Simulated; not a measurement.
**TiSO5 — ⁴⁷Ti nuclear quadrupole resonance**

Cell: a Materials Project structure (computed, not necessarily an observed phase), atoms as given.

Space group C2/c (No. 15); a = 5.1307, b = 13.7582, c = 9.4626 Å, β = 90.31°.

```csv
site,Wyckoff,site symmetry,x,y,z
Ti1,4e,2,0.5000,0.9125,0.7500
Ti3,4d,-1,0.2500,0.7500,0.0000
S,8f,1,0.2486,0.1080,0.9319
O9,8f,1,0.5105,0.6516,0.5858
O13,8f,1,0.7264,0.9309,0.9232
O17,8f,1,0.2763,0.0316,0.8287
O21,8f,1,0.7028,0.8295,0.6570
O25,8f,1,0.4464,0.1850,0.9084
```

One atom of each set is listed; the run and its k-mesh use a cell of 28 atoms with edges of 7.34, 7.34, 9.46 Å.

All values are calculated (DFT, r2SCAN, plane waves and PAW, scalar-relativistic, 500 eV cutoff, Γ-centred 4×4×3 k-points, Fermi–Dirac smearing 0.02 eV), not measured.

⁴⁷Ti: I = 5/2, Q = 302.0 mb (year-2017 value). Static lattice, zero field.

Sites with a gradient: Ti1 (2 atoms; 6 O at 1.78–2.14 Å); Ti3 (2 atoms; 6 O at 1.86–2.00 Å).

Question: The simulated spectrum has lines at 8.07, 10.6, 12.4, 18.6, 24.3 MHz. Sort them into the sets that belong together, and say which site each set most likely comes from.

Answer: For I = 5/2 and η = 0 the lines are 3|C_Q|/20 and twice that; η pulls their ratio below 2. At large η the states mix, and weaker lines appear at sums of the main ones; lines under 5 % of the strongest are left out. Ti1: 8.07, 10.6, 18.6 MHz (|C_Q| = 37.9 MHz, η = 0.69). Ti3: 12.4, 24.3 MHz (|C_Q| = 81.3 MHz, η = 0.11).

The sites follow from the calculation. Like point charges on the first shell alone (each adding as 1/d³) would give the same order.

The largest force is 0.4 eV/Å, so the atoms aren't at the calculated equilibrium and relaxing them would move these values.

Hardware: 1 thread of Intel Xeon 6975P-C (Granite Rapids) (x86_64; 16 cores open to the job, memory cap 2.5 GiB, no GPU), a shared host with a load of 0.5 a core. Wall time 78 s, CPU time 78 s, peak memory 1.8 GiB.
